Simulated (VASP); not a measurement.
Crystal: B2O3.

```
CELL_PARAMETERS angstrom
3.91700 -2.31248 0.00000
3.91700 2.31248 0.00000
0.00000 0.00000 4.13586
ATOMIC_POSITIONS crystal
B 0.00606 0.32431 0.56764
B 0.99394 0.67569 0.06764
B 0.32431 0.00606 0.06764
B 0.67569 0.99394 0.56764
O 0.75541 0.24459 0.50029
O 0.24459 0.75541 0.00029
O 0.92048 0.66033 0.41852
O 0.07952 0.33967 0.91852
O 0.66033 0.92048 0.91852
O 0.33967 0.07952 0.41852
```

The cell is a database's computed one.

Base run:

* Program: VASP 6.6.1
* Functional: PBEsol
* Potentials or basis: VASP PAW PBE potentials, release 64 (B, O)
* Cutoff: 700 eV
* k mesh: 6 × 6 × 6
* Occupations: gaussian, width 0.02 eV
* Spin: no spin polarisation

Its results: band gap on the k mesh 8.42 eV, indirect (least direct gap 8.70 eV); pressure 0.0 GPa; largest force 0.008 eV/Å.

Problem. The run is repeated on the same cell with these changes: functional from PBEsol to r2SCAN; cutoff from 700 eV to 520 eV. What comes out?

Solution. Band gap on the k mesh 9.32 eV, indirect (least direct gap 9.59 eV); pressure -0.5 GPa; largest force 0.107 eV/Å.

r2SCAN gives the wider gap, since meta-GGAs in the generalised Kohn-Sham scheme recover part of the derivative discontinuity.

Caveats: the PAW data sets were made with another functional, which shifts forces and pressure a little.

A k mesh can miss the band edges.

Wall-clock times with 10 atoms in the input: PBEsol single point, 2 min; r2SCAN single point, 6.7 min. They ran on one MPI rank of AMD EPYC 9R45 (Zen 5). Launch command: `mpirun -np 1 vasp_std > vasp.out`. This isn't a like-for-like benchmark. The hosts were shared with other jobs, which can slow a run.
